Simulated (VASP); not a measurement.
SbAs under changes of volume

One of the cells (25.854 Å³/atom); the others are scaled copies at fixed shape and fractional positions:

```
CELL_PARAMETERS angstrom
2.02608 1.16976 3.63626
-2.02608 1.16976 3.63626
0.00000 -2.33952 3.63626
ATOMIC_POSITIONS crystal
Sb 0.50000 0.50000 0.50000
As 0.00000 0.00000 0.00000
```

Measurements of this composition are mostly on another form, of space group No. 160.

* Program: VASP 6.6.1
* Functional: PBE
* Potentials or basis: VASP PAW PBE potentials, release 64 (Sb, As)
* Cutoff: 520 eV
* k mesh: 8 × 8 × 8
* Occupations: fermi-dirac, width 0.05 eV
* Spin: no spin polarisation

```tsv
volume (Å³/atom)	energy over the lowest point (meV/atom)	pressure (GPa)
23.826	?	?
24.333	2.36	1.5
24.840	0.00	0.1
25.854	8.00	-2.4
26.361	17.39	-3.4
26.868	29.85	-4.4
```

Question: What does the run at 23.826 Å³/atom give?

Answer: Energy over the lowest point 9.68 meV/atom; pressure 3.2 GPa.

Worked out: A Birch-Murnaghan fit of order 3 (a polynomial in V^(-2/3)) to the other rows has its minimum at 24.85 Å³/atom with B0 = V·E''(V) = 68 GPa and B' = 5.0 at fixed shape and positions, which overstates the stiffness. It gives 9.69 meV/atom at 23.826 Å³/atom, against the run's 9.68, and -dE/dV = 3.2 GPa, against 3.2.

Energies are extrapolated to zero smearing.

Cost: 6 timed runs behind this (PBE equation of state; inputs of 2 atoms) needed 16 to 29 s of wall time each (median 19 s), on one MPI rank of Intel Xeon 6975P-C (Granite Rapids). Launch command: `mpirun -np 1 vasp_std > vasp.out`. The hosts were shared with other jobs, which can slow a run.
